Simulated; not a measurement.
Straining MgRh

All numbers below come from an electronic-structure code, DFT PBEsol, scalar-relativistic, plane waves, PAW. Settings: 420 eV cutoff, 16×16×16 k-mesh, Gaussian smearing of 0.10 eV, no spin polarisation.

Starting point, cell and atoms relaxed:

```
Mg Rh
1.0
     3.08265    0.00000    0.00000
     0.00000    3.08265    0.00000
     0.00000    0.00000    3.08265
Mg Rh
1 1
Direct
  0.00000 0.00000 0.00000
  0.50000 0.50000 0.50000
```

Deformation: c alone is stretched, the rest of the cell is held and the atoms relax, all within the symmetry that the strain leaves. Energies are extrapolated to zero smearing. Stress is positive in compression, on the Cartesian axes of the cell above.

Strains computed: -4.5, -3.0, -1.5, +1.5, +3.0, +4.5 %.

At which strain does the energy stand 1.9 meV/atom over the relaxed crystal with σxx = 1.59, σyy = 1.59, σzz = 2.92 GPa?

-1.5 %.

Cost: 7 runs of about 1.2 core-minutes in all, on Arm Neoverse V1 (shared hosts).